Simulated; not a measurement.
A plane-wave DFT run (scalar-relativistic PAW potentials unless the input names others): input and command.

```yaml
crystal:
  lattice:
    - [2.9718401906, 0.0713417736, -0.0003915842]
    - [-1.4262471954, 2.4676141297, 0.0001253554]
    - [0.0007055605, -3.00487e-05, 4.8508771114]
  atoms:
    - { symbol: Au, position: [0.3211437476, 0.6605644451, 0.7500017859] }
    - { symbol: Au, position: [0.6788562524, 0.3394355549, 0.2499982141] }
basis:
  ecutwfc: 420
kpoints:
  mp_grid: { grid: [12, 12, 8] }
hamiltonian:
  xc: pbe
  hubbard: { sites: [{ species: Au, l: f, u_eff: 30.0 }] }
scf:
  occupations: { method: gaussian, width: 0.15 }
  max_iter: 60
output:
  forces: true
  eigenvalues: true
  stress: true
```

```bash
dft run input.yaml --threads 1 --pin off --max-ram 2560MiB --backend cpu --events-out ev --progress --plain --runs-dir out
```

**Question.** Will this input run?

**Answer.** The program refuses it, because of a U on a shell that isn't there (hamiltonian.hubbard: not typed → {"sites": [{"species": "Au", "l": "f", "u_eff": 30.0}]}). Without that key it is accepted.

Abridged log:
```
Error: inconsistent input (hamiltonian.hubbard.sites[].l, hamiltonian.hubbard.sites[].shell): hamiltonian.hubbard: the Au pseudopotential carries no l=3 pseudo-atomic shell — pick an l its table provides
```